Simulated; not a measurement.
## AgBr: from pressures at one cell to lattice constants

```cif
data_structure
_symmetry_space_group_name_H-M 'Fm-3m'
_symmetry_Int_Tables_number 225
_cell_length_a 5.7721
_cell_length_b 5.7721
_cell_length_c 5.7721
_cell_angle_alpha 90.000
_cell_angle_beta 90.000
_cell_angle_gamma 90.000
_cell_volume 192.31
loop_
_atom_site_label
_atom_site_type_symbol
_atom_site_symmetry_multiplicity
_atom_site_Wyckoff_symbol
_atom_site_fract_x
_atom_site_fract_y
_atom_site_fract_z
_atom_site_occupancy
Ag1 Ag 4 b 0.50000 0.00000 0.00000 1
Br1 Br 4 a 0.00000 0.00000 0.00000 1
```

The runs use the primitive cell with vectors (0.000, 2.886, 2.886), (2.886, 0.000, 2.886), (2.886, 2.886, 0.000) Å, to which the k mesh refers.

The cell is COD entry 9011682, as deposited and not checked against the literature; nothing was relaxed.

All-electron LAPW, scalar-relativistic.

Sampling and basis: a Γ-centred 7×7×7 k mesh, Fermi–Dirac smearing of 0.03 eV, basis error target 0.5 meV/atom, no spin polarisation.

With PBE, a Birch–Murnaghan fit over five volumes gives V0 = 24.91 Å³/atom, B0 = 38.7 GPa and B0′ = 5.36. At the listed cell (24.04 Å³/atom) the functionals give these pressures:

```
functional  P (GPa)
       PBE     1.52
       LDA    -4.83
    PBEsol    -2.33
    r²SCAN     0.31
```

Task: Taking the stiffness at this cell, B = B0 + B0′P = 46.9 GPa, to hold for all functionals, estimate each one's zero-pressure volume for this shape.

Result: Murnaghan's form from the cell, V0 = V (1 − B0′P/B)^(−1/B0′), gives PBEsol 23.00, r²SCAN 24.20 Å³/atom, against 24.91 for PBE; in length, PBEsol -2.6 %, r²SCAN -1.0 % from PBE. Each functional's own stiffness differs, by 20 to 30 % at times, and the shifts of volume are uncertain by as much. LDA lies too far from zero pressure for this estimate.

Task: A second PBEsol run at V/V(cell) = 0.96 gives -0.52 GPa. Use both PBEsol points to improve its estimate.

Result: The mean modulus over that step is −ΔP/Δln V = 44 GPa. A Murnaghan curve with the same B0′ through both points has B0 = 52 GPa and V0 = 22.84 Å³/atom, which replaces the first estimate of 23.00.

Run times: 13 timed runs behind this (inputs of 2 atoms) needed 2.9 to 11 s of wall time each (median 4.8 s), on one thread of Intel Xeon 6975P-C (Granite Rapids), where recorded. Launch command of the longest: `dft run input.yaml --threads 1 --pin off --max-ram 3072MiB --backend cpu --events-out ev --progress --plain --runs-dir out`. Some hosts were shared with other jobs. The program was a development build.
